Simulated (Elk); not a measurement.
Files that Elk wrote for PrZn, in atomic units. Computed with DFT, PBE, all-electron APW+lo, Dirac cores, scalar-relativistic bands in Elk 11.2.3 with local patches.

```
CELL_PARAMETERS angstrom
3.67800 0.00000 0.00000
0.00000 3.67800 0.00000
0.00000 0.00000 3.67800
ATOMIC_POSITIONS crystal
Pr 0.00000 0.00000 0.00000
Zn 0.50000 0.50000 0.50000
```

The geometry is COD entry 1538181, unchecked; take it as a test cell. It is an old determination, and later ones may differ.

The runs use a Γ-centred 8×8×8 k mesh, Fermi–Dirac smearing of 0.0272 eV, R·Kmax = 8 on the mean sphere radius, lmax = 10, spin-polarised from start moments Pr1 up, ending with a cell moment of 2.73 μB; no run of a second program bears this one out, and levels, gaps and moments can depend on Elk's basis and start.

Semilocal functionals without a Hubbard term describe localised f shells poorly; where the shell is localised, the real material differs.

LSJ.OUT

```
Expectation values are computed only over the muffin-tin
Species : 1 (Pr)
 atom : 1
  L :   0.4129639802E-17  0.3229033798E-17 -0.2393143362E-15
  S :    0.000000000       0.000000000       1.176117733    
  J :   0.4129639802E-17  0.3229033798E-17   1.176117733    
Species : 2 (Zn)
 atom : 1
  L :   0.3101567587E-18  0.2676615033E-18 -0.6663456789E-15
  S :    0.000000000       0.000000000      0.2171077788E-01
  J :   0.3101567587E-18  0.2676615033E-18  0.2171077788E-01
```

EVALCORE.OUT

```
Species :    1 (Pr), atom :    1
 n =  1, l =  0, k =  1 :   -1535.064123    
 n =  2, l =  0, k =  1 :   -246.5875331    
 n =  2, l =  1, k =  1 :   -233.0171186    
 n =  2, l =  1, k =  2 :   -215.2956969    
 n =  3, l =  0, k =  1 :   -52.98153117    
 n =  3, l =  1, k =  1 :   -47.21357607    
 n =  3, l =  1, k =  2 :   -43.70303636    
 n =  3, l =  2, k =  2 :   -33.64446614    
 n =  3, l =  2, k =  3 :   -32.88809893    
 n =  4, l =  0, k =  1 :   -10.28756040    
 n =  4, l =  1, k =  1 :   -8.127272562    
 n =  4, l =  1, k =  2 :   -7.368214808    
 n =  4, l =  2, k =  2 :   -3.820041418    
 n =  4, l =  2, k =  3 :   -3.686204367    
Species :    2 (Zn), atom :    1
 n =  1, l =  0, k =  1 :   -349.5883960    
 n =  2, l =  0, k =  1 :   -42.16743168    
 n =  2, l =  1, k =  1 :   -37.08764941    
 n =  2, l =  1, k =  2 :   -36.21030534    
 n =  3, l =  0, k =  1 :   -4.356323815
```

LINENGY.OUT

```
Species : 1 (Pr), atom : 1
 APW functions :
  l = 0, energy derivative = 0 :   0.1500000000    
  l = 1, energy derivative = 0 :   0.1500000000    
  l = 2, energy derivative = 0 :   0.1500000000    
  l = 3, energy derivative = 0 :   0.1500000000    
  l = 4, energy derivative = 0 :   0.1500000000    
  l = 5, energy derivative = 0 :   0.1500000000    
  l = 6, energy derivative = 0 :   0.1500000000    
  l = 7, energy derivative = 0 :   0.1500000000    
  l = 8, energy derivative = 0 :   0.1500000000    
  l = 9, energy derivative = 0 :   0.1500000000    
  l = 10, energy derivative = 0 :   0.1500000000    
 local-orbital functions :
  l.o. = 1, l = 0, energy derivative = 0 :   0.1500000000    
  l.o. = 1, l = 0, energy derivative = 1 :   0.1500000000    
  l.o. = 2, l = 1, energy derivative = 0 :   0.1500000000    
  l.o. = 2, l = 1, energy derivative = 1 :   0.1500000000    
  l.o. = 3, l = 2, energy derivative = 0 :   0.1500000000    
  l.o. = 3, l = 2, energy derivative = 1 :   0.1500000000    
  l.o. = 4, l = 3, energy derivative = 0 :   0.1500000000    
  l.o. = 4, l = 3, energy derivative = 1 :   0.1500000000    
  l.o. = 5, l = 0, energy derivative = 0 :   0.1500000000    
  l.o. = 5, l = 0, energy derivative = 0 :   -1.025311147    
  l.o. = 6, l = 1, energy derivative = 0 :   0.1500000000    
  l.o. = 6, l = 1, energy derivative = 0 :  -0.3440529536    
  l.o. = 7, l = 3, energy derivative = 0 :   0.1500000000    
  l.o. = 7, l = 3, energy derivative = 1 :   0.1500000000    
  l.o. = 7, l = 3, energy derivative = 2 :   0.1500000000    
Species : 2 (Zn), atom : 1
 APW functions :
  l = 0, energy derivative = 0 :   0.1500000000    
  l = 1, energy derivative = 0 :   0.1500000000    
  l = 2, energy derivative = 0 :   0.1500000000    
  l = 3, energy derivative = 0 :   0.1500000000    
  l = 4, energy derivative = 0 :   0.1500000000    
  l = 5, energy derivative = 0 :   0.1500000000    
  l = 6, energy derivative = 0 :   0.1500000000    
  l = 7, energy derivative = 0 :   0.1500000000    
  l = 8, energy derivative = 0 :   0.1500000000    
  l = 9, energy derivative = 0 :   0.1500000000    
  l = 10, energy derivative = 0 :   0.1500000000    
 local-orbital functions :
  l.o. = 1, l = 0, energy derivative = 0 :   0.1500000000    
  l.o. = 1, l = 0, energy derivative = 1 :   0.1500000000    
  l.o. = 2, l = 1, energy derivative = 0 :   0.1500000000    
  l.o. = 2, l = 1, energy derivative = 1 :   0.1500000000    
  l.o. = 3, l = 2, energy derivative = 0 :   0.1500000000    
  l.o. = 3, l = 2, energy derivative = 1 :   0.1500000000    
  l.o. = 4, l = 1, energy derivative = 0 :   0.1500000000    
  l.o. = 4, l = 1, energy derivative = 0 :   -2.671410072    
  l.o. = 5, l = 2, energy derivative = 0 :   0.1500000000    
  l.o. = 5, l = 2, energy derivative = 0 :   0.2740591522E-01
  l.o. = 6, l = 2, energy derivative = 0 :   0.1500000000    
  l.o. = 6, l = 2, energy derivative = 1 :   0.1500000000    
  l.o. = 6, l = 2, energy derivative = 2 :   0.1500000000
```

(1) The reference level, the Fermi level, lies at 0.27025 Ha. How far below it, in eV, is the 4s level of the first atom?

Results:

(1) 287.29 eV.

The Elk run behind this (2 atoms in its input) took 4.3 min of wall time on one thread of Arm Neoverse N1. Command: `OMP_NUM_THREADS=1 elk`. The host was shared with other jobs.
